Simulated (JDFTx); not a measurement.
**YAs under changes of volume**

One of the cells (24.515 Å³/atom); the others are scaled copies at fixed shape and fractional positions:

```
Y As
1.0
     0.00000    2.90500    2.90500
     2.90500    0.00000    2.90500
     2.90500    2.90500    0.00000
Y As
1 1
Direct
  0.50000 0.50000 0.50000
  0.00000 0.00000 0.00000
```

```yaml
Program: JDFTx 1.7.0 (patched build)
Functional: PBE
Potentials_or_basis: PseudoDojo-SR-PBE-0.5-standard
Cutoff: 1143 eV
Density_cutoff: 9143 eV
k_mesh: 8 × 8 × 8
Occupations: fermi-dirac, width 0.05 eV
Spin: no spin polarisation
```

```tsv
volume (Å³/atom)	energy over the lowest point (meV/atom)	pressure (GPa)
23.044	29.73	6.1
23.535	?	?
24.025	4.36	2.3
24.515	0.00	0.6
25.006	0.46	-0.9
25.496	5.25	-2.2
25.986	13.96	-3.5
```

Q: What does the run at 23.535 Å³/atom give?

A: Energy over the lowest point 14.09 meV/atom; pressure 4.1 GPa.

Worked out: A Birch-Murnaghan fit of order 3 (a polynomial in V^(-2/3)) to the other rows has its minimum at 24.71 Å³/atom with B0 = V·E''(V) = 76 GPa and B' = 4.2. It gives 14.06 meV/atom at 23.535 Å³/atom, against the run's 14.09, and -dE/dV = 4.1 GPa, against 4.1.

Energies are extrapolated to zero smearing.

Time and hardware: 7 timed runs behind this (PBE equation of state; inputs of 2 atoms) took 2.1 to 2.3 min of wall time each (median 2.2 min), on one thread of Arm Neoverse V1. Launch command: `jdftx -c 1 -i YAs.in -o YAs.out`. The hosts were shared with other jobs.
